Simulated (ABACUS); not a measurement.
**AlAs under changes of volume**

One of the cells (22.675 Å³/atom); the others are scaled copies at fixed shape and fractional positions:

```
As Al
1.0
     0.00000    2.83040    2.83040
     2.83040    0.00000    2.83040
     2.83040    2.83040    0.00000
As Al
1 1
Direct
  0.75000 0.75000 0.75000
  0.00000 0.00000 0.00000
```

```yaml
Program: ABACUS 3.10.1
Functional: PBEsol
Potentials_or_basis: PseudoDojo NC SR 0.4.1 PBEsol standard
Cutoff: 1143 eV
Density_cutoff: 4572 eV
Basis: plane waves
k_mesh: 8 × 8 × 8
Occupations: fermi-dirac, width 0.05 eV
Spin: no spin polarisation
```

```csv
volume (Å³/atom),energy over the lowest point (meV/atom),pressure (GPa),gap on the mesh (eV)
21.314,25.47,5.7,1.21
21.768,11.97,3.8,1.25
22.221,3.65,2.1,1.29
22.675,0.00,0.5,1.33
23.128,0.55,-0.9,1.36
23.582,4.90,-2.2,1.39
24.035,?,?,?
```

Problem. What does the run at 24.035 Å³/atom give?

Solution. Energy over the lowest point 12.65 meV/atom; pressure -3.3 GPa; gap on the mesh 1.42 eV.

Worked out: A Birch-Murnaghan fit of order 3 (a polynomial in V^(-2/3)) to the other rows has its minimum at 22.84 Å³/atom with B0 = V·E''(V) = 72 GPa and B' = 4.2. It gives 12.67 meV/atom at 24.035 Å³/atom, against the run's 12.65, and -dE/dV = -3.3 GPa, against -3.3. A straight line through the other rows of the gap, of slope 1.8 eV per unit of ln V, extrapolates to 1.43 eV, against the run's 1.42.

Energies are extrapolated to zero smearing.

A mesh can miss the band edges. Spin-orbit coupling on As is left out.

Time and hardware: 7 timed runs behind this (PBEsol equation of state; inputs of 2 atoms) took 4.3 to 4.5 s of wall time each (median 4.4 s), on 4 MPI ranks of AMD EPYC 9R45 (Zen 5). Launch command: `OMP_NUM_THREADS=1 mpirun -np 4 abacus > log`. The hosts were shared with other jobs.
